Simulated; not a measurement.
Input of a run:

Contents of input:

```
crystal:
  lattice:
    - [3.196, 0.0, 0.0]
    - [0.0, 3.196, 0.0]
    - [0.0, 0.0, 3.196]
  atoms:
    - { symbol: In, position: [0.5, 0.5, 0.5] }
    - { symbol: Rh, position: [0.0, 0.0, 0.0] }
hamiltonian:
  xc: b3lyp
  pseudopotentials: { kind: paw }
kpoints:
  mp_grid: { grid: [4, 4, 4] }
scf:
  occupations: { method: fermi_dirac, width: 0.05 }
output:
  forces: true
  stress: true
  eigenvalues: true
relax:
  f_tol: 0.01
  max_steps: 40
  cell: { stress_tol: 0.05 }
```

Question: Estimate the relaxed volume.

Answer: 17.27 Å³/atom.

Question: Predict the space group after relaxing (to 0.05 Å).

Answer: Pm-3m (No. 221).

The path:
```tsv
step	energy change (eV)	largest force (eV/Å)	volume (Å³)
1	0.0000	0.0000	32.65
2	-0.0502	0.0000	34.78
3	-0.0511	0.0000	34.56
4	-0.0511	0.0000	34.53
5	-0.0519	0.0000	34.53
```

Caveat: the k mesh is coarse (spacing up to 0.49 Å⁻¹), so the values aren't converged, least of all with exact exchange; the plane-wave basis is chosen anew once the cell has moved, so the energies of steps on either side of that aren't comparable; the PAW data sets come from PBE, with cores solved anew for the run's functional, which leaves a small shift of forces and pressure. Zero-point motion and thermal expansion aren't in these numbers.

Time and hardware: a run of the B3LYP cell relaxation behind this (2 atoms in its input) needed 39 s of wall time on 2 threads of Arm Neoverse V2, with a peak memory of 0.71 GiB. Command: `dft run input.yaml --threads 2 --pin off --max-ram 5632MiB --backend cpu --events-out ev --progress --plain --runs-dir out`. The host was shared, so the time is rough. The program was a development build.
